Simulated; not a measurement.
Geometry optimisation: input, command and trajectory.

```yaml
crystal:
  lattice:
    - [3.4423562498, -2.1618085351, -0.0193744487]
    - [3.4423562498, 2.1618085351, -0.0193744487]
    - [-2.2637491602, 0.0, 7.30635872]
  atoms:
    - { symbol: Sr, position: [0.8252730002, 0.1747269998, 0.25] }
    - { symbol: Sr, position: [0.1747269998, 0.8252730002, 0.75] }
    - { symbol: C, position: [0.1303002778, 0.4231528229, 0.0590101972] }
    - { symbol: C, position: [0.5768471771, 0.8696997222, 0.4409898028] }
    - { symbol: C, position: [0.8696997222, 0.5768471771, 0.9409898028] }
    - { symbol: C, position: [0.4231528229, 0.1303002778, 0.5590101972] }
basis:
  ecutwfc: 420
kpoints:
  mp_grid: { grid: [8, 8, 4] }
hamiltonian:
  xc: pbesol
scf:
  occupations: { method: gaussian, width: 0.02 }
output:
  forces: true
  stress: true
  eigenvalues: true
relax:
  adjacent_minimum: "off"
  f_tol: 0.01
  max_steps: 30
  cell: { stress_tol: 0.1, fix: [volume] }
```

```bash
dft run input.yaml --threads 1 --pin off --max-ram 2560MiB --backend cpu --events-out ev --progress --plain --runs-dir out
```

The calculation used an electronic-structure code, DFT PBEsol, scalar-relativistic, plane waves, PAW.

The volume is held at 0.97 times that of the relaxed cell.

Of 8 frames 7 are shown, positions in Å and forces in eV/Å; the SCF threshold varies from step to step. Steps run on the plane waves of an earlier cell, with a Pulay correction in the pressure. The basis is chosen afresh for the last frame, the zero of the energies, and at times for earlier ones too; energy and pressure can step there, also at an unchanged geometry. Where two frames share a geometry here, they differ by under 2 meV/atom and 0.3 GPa.

```xyz
6
Lattice="3.4424 -2.1618 -0.0194 3.4424 2.1618 -0.0194 -2.2637 0.0000 7.3064" Properties=species:S:1:pos:R:3:forces:R:3 pbc="T T T" step=1 free_energy_over_end_meV_per_atom=2.11 pressure_GPa=2.72
Sr    2.8764   -1.4064    1.8072    0.0000   -0.0453    0.0000
Sr    1.7445    1.4064    5.4604    0.0000    0.0453    0.0000
C     1.7716    0.6331    0.4204    0.0849   -0.6411    0.6088
C     3.9812    0.6331    3.1940   -0.0849   -0.6411   -0.6088
C     2.8494   -0.6331    6.8472   -0.0849    0.6411   -0.6088
C     0.6397   -0.6331    4.0736    0.0849    0.6411    0.6088
6
Lattice="3.4324 -2.1670 -0.0123 3.4324 2.1670 -0.0123 -2.2421 0.0000 7.3052" Properties=species:S:1:pos:R:3:forces:R:3 pbc="T T T" step=2 free_energy_over_end_meV_per_atom=0.55 pressure_GPa=1.59
Sr    2.8718   -1.4464    1.8140    0.0000    0.0975    0.0000
Sr    1.7508    1.4464    5.4666    0.0000   -0.0975    0.0000
C     1.7803    0.6236    0.4169    0.0255   -0.0800    0.0854
C     3.9634    0.6236    3.2112   -0.0255   -0.0800   -0.0854
C     2.8423   -0.6236    6.8638   -0.0255    0.0800   -0.0854
C     0.6592   -0.6236    4.0694    0.0255    0.0800    0.0854
6
Lattice="3.4328 -2.1695 -0.0127 3.4328 2.1695 -0.0127 -2.2433 0.0000 7.2963" Properties=species:S:1:pos:R:3:forces:R:3 pbc="T T T" step=3 free_energy_over_end_meV_per_atom=0.20 pressure_GPa=1.55
Sr    2.8720   -1.4237    1.8114    0.0000    0.0032    0.0000
Sr    1.7504    1.4237    5.4596    0.0000   -0.0032    0.0000
C     1.7827    0.6324    0.4257   -0.0016    0.0169   -0.0502
C     3.9613    0.6324    3.1972    0.0016    0.0169    0.0502
C     2.8397   -0.6324    6.8453    0.0016   -0.0169    0.0502
C     0.6610   -0.6324    4.0738   -0.0016   -0.0169   -0.0502
6
Lattice="3.4341 -2.1654 -0.0057 3.4341 2.1654 -0.0057 -2.2294 0.0000 7.3026" Properties=species:S:1:pos:R:3:forces:R:3 pbc="T T T" step=4 free_energy_over_end_meV_per_atom=0.10 pressure_GPa=1.54
Sr    2.8768   -1.4211    1.8199    0.0000   -0.0080    0.0000
Sr    1.7621    1.4211    5.4712    0.0000    0.0080    0.0000
C     1.7851    0.6254    0.4235    0.0080    0.0279   -0.0177
C     3.9685    0.6254    3.2164   -0.0080    0.0279    0.0177
C     2.8538   -0.6254    6.8677   -0.0080   -0.0279    0.0177
C     0.6704   -0.6254    4.0748    0.0080   -0.0279   -0.0177
6
Lattice="3.4344 -2.1672 -0.0022 3.4344 2.1672 -0.0022 -2.2222 0.0000 7.2938" Properties=species:S:1:pos:R:3:forces:R:3 pbc="T T T" step=5 free_energy_over_end_meV_per_atom=0.06 pressure_GPa=1.50
Sr    2.8789   -1.4239    1.8212    0.0000    0.0035    0.0000
Sr    1.7678    1.4239    5.4682    0.0000   -0.0035    0.0000
C     1.7900    0.6260    0.4242    0.0043    0.0263   -0.0222
C     3.9677    0.6260    3.2183   -0.0043    0.0263    0.0222
C     2.8566   -0.6260    6.8652   -0.0043   -0.0263    0.0222
C     0.6790   -0.6260    4.0711    0.0043   -0.0263   -0.0222
6
Lattice="3.4361 -2.1691 0.0059 3.4361 2.1691 0.0059 -2.2062 0.0000 7.2785" Properties=species:S:1:pos:R:3:forces:R:3 pbc="T T T" step=6 free_energy_over_end_meV_per_atom=0.02 pressure_GPa=1.45
Sr    2.8845   -1.4243    1.8255    0.0000    0.0060    0.0000
Sr    1.7814    1.4243    5.4647    0.0000   -0.0060    0.0000
C     1.8002    0.6265    0.4261   -0.0016    0.0223   -0.0228
C     3.9688    0.6265    3.2249    0.0016    0.0223    0.0228
C     2.8657   -0.6265    6.8642    0.0016   -0.0223    0.0228
C     0.6971   -0.6265    4.0653   -0.0016   -0.0223   -0.0228
6
Lattice="3.4363 -2.1664 0.0092 3.4363 2.1664 0.0092 -2.1992 0.0000 7.2851" Properties=species:S:1:pos:R:3:forces:R:3 pbc="T T T" step=8 free_energy_over_end_meV_per_atom=0.00 pressure_GPa=1.46
Sr    2.8865   -1.4226    1.8305    0.0000    0.0035    0.0000
Sr    1.7869    1.4226    5.4730    0.0000   -0.0035    0.0000
C     1.8035    0.6270    0.4290   -0.0004    0.0045   -0.0066
C     3.9696    0.6270    3.2320    0.0004    0.0045    0.0066
C     2.8700   -0.6270    6.8745    0.0004   -0.0045    0.0066
C     0.7038   -0.6270    4.0715   -0.0004   -0.0045   -0.0066
```

The run took 110 s on 1 thread of Arm Neoverse V1 (shared host), peak memory 0.45 GiB.